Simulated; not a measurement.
# Ideal shear of a crystal plane in BP

Level of theory: DFT PBE, scalar-relativistic, plane waves, PAW. Cutoff 420 eV, Γ-centred 5×9×3 k-points, Gaussian smearing of 0.05 eV. No spin polarisation. Energies are free energies at this smearing, counted from the undisturbed cell; pressure is positive in compression.

The undisturbed cell (relaxed at this level; this wurtzite form isn't the usual structure):

```
CELL_PARAMETERS angstrom
-1.59987 -2.77106 5.30562
1.59987 -2.77106 0.00000
7.99936 2.77106 5.30562
ATOMIC_POSITIONS crystal
B 0.95862 0.24981 0.30736
B 0.20862 0.74981 0.05736
B 0.70862 0.74981 0.55736
B 0.45862 0.24981 0.80736
B 0.66695 0.99981 0.09903
B 0.91695 0.49981 0.84903
B 0.41695 0.49981 0.34903
B 0.16695 0.99981 0.59903
P 0.23930 0.06269 0.40092
P 0.48930 0.56269 0.15092
P 0.98930 0.56269 0.65092
P 0.73930 0.06269 0.90092
P 0.94763 0.81269 0.19259
P 0.19763 0.31269 0.94259
P 0.69763 0.31269 0.44259
P 0.44763 0.81269 0.69259
```

The cut lies on the cell's a–b face, a (1 0 1) plane (indices in the standard cell, whose axes needn't be the Cartesian ones shown) of area 19.15 Å², between layers 1.13 Å apart. Vector c is tilted by f times 1·a + 1·b (length 7.672 Å) with the atoms' Cartesian places fixed: one unrelaxed fault a cell. The traction is dγ/du, the slope of γ against the slip u in Å.

| f | γ (mJ/m²) | traction (GPa) |
| --- | --- | --- |
| 0.0000 | 0 | 0.0 |
| 0.1000 | 2269 | 47.9 |
| 0.2000 | 5596 | 31.3 |
| 0.3000 | 5266 | -31.9 |
| 0.4000 | 3780 | -6.7 |
| 0.5000 | 3369 | -0.5 |
| 0.6000 | 4957 | 39.7 |
| 0.7000 | 6764 | 3.3 |
| 0.8000 | 6124 | -19.7 |
| 0.9000 | 2766 | -60.8 |

Question: Read off the first barrier and the stress needed to climb it, and compare with Frenkel's sinusoid.

Answer: The traction changes sign between f = 0.200 and 0.300, so by linear interpolation the first maximum lies at f = 0.250, a slip of 1.91 Å, with γ ≈ 6039 mJ/m², which stands in for the unstable fault energy γ_us, and the steepest sampled slope before it is 47.9 GPa. A sinusoid γ = γ_us sin²(πu/λ) with its maximum there has λ = 3.83 Å and a largest slope πγ_us/λ = 49.5 GPa (1 mJ/m² per Å = 0.01 GPa).

Question: Is there a metastable fault on this line?

Answer: The samples dip to a local minimum of 3369 mJ/m² at f = 0.500. If it survives relaxation and slip across the line, it is a planar fault that lets a dislocation split into partials, more widely the lower its energy (an antiphase boundary, where the slip puts unlike atoms in each other's places).

The cut is rigid; relaxing the faces lowers these energies and usually the stresses.

The gap closes along the scan, which can put kinks into the curve.

Cost: 10 runs of about 12 core-minutes in all, on Arm Neoverse V1 (shared hosts).